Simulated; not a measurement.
Crystal: Ta2O5.

```
Ta O
1.0
     3.67700    0.00000    0.00000
     0.00000    3.89700    0.00000
     0.00000    0.00000    6.21700
Ta O
2 5
Direct
  0.00000 0.00000 0.00000
  0.50000 0.00000 0.50000
  0.00000 0.50000 0.00000
  0.50000 0.00000 0.00000
  0.50000 0.50000 0.50000
  0.00000 0.00000 0.68100
  0.00000 0.00000 0.31900
```

```yaml
Program: an electronic-structure code
Task: relaxation of cell and atoms
Functional: PBEsol
Dispersion: D3(BJ)
Potentials_or_basis: built-in PAW
Cutoff: "420 eV (not typed: the program's choice for these potentials)"
k_mesh: 7 × 7 × 5
Occupations: fermi-dirac, width 0.05 eV
Spin: no spin polarisation
```

At the start: volume 12.73 Å³/atom.

Question: Where does the relaxation end?

Answer: It ends after 8 steps and the volume is 12.88 Å³/atom (+1.2 %); space group Pmmm (No. 47, to 0.05 Å).

The path:
| step | energy change (eV) | largest force (eV/Å) | volume (Å³) |
| --- | --- | --- | --- |
| 1 | 0.0000 | 0.8288 | 89.09 |
| 2 | -0.0983 | 0.3378 | 89.85 |
| 3 | -0.1032 | 0.0363 | 90.01 |
| 4 | -0.1030 | 0.0178 | 90.11 |
| 5 | -0.1031 | 0.0001 | 90.09 |
| 6 | -0.1101 | 0.0001 | 90.09 |
| 7 | -0.1099 | 0.0006 | 90.18 |
| 8 | -0.1103 | 0.0005 | 90.18 |

Final structure:
```
Ta O
1.0
     3.66337    0.00000    0.00000
     0.00000    3.85020    0.00000
     0.00000    0.00000    6.39357
Ta O
2 5
Direct
  0.00000 0.00000 0.00000
  0.50000 0.00000 0.50000
  0.00000 0.50000 0.00000
  0.50000 0.00000 0.00000
  0.50000 0.50000 0.50000
  0.00000 0.00000 0.67908
  0.00000 0.00000 0.32092
```

Caveat: the plane-wave basis is chosen anew once the cell has moved, so the energies of steps on either side of that aren't comparable; the pressure holds a Pulay correction of +0.7 GPa for the finite cutoff; the PAW data sets come from PBE, with cores solved anew for the run's functional, which leaves a small shift of forces and pressure.

The PBEsol+D3(BJ) cell relaxation behind this (7 atoms in its input) needed 14 s of wall time on 4 threads of Intel Xeon Platinum 8375C (Ice Lake), with a peak memory of 0.53 GiB. The command was `dft run input.yaml --threads 4 --pin off --max-ram 11264MiB --backend cpu --events-out ev --progress --plain --runs-dir out`. The host was shared with other jobs. The program was a development build.
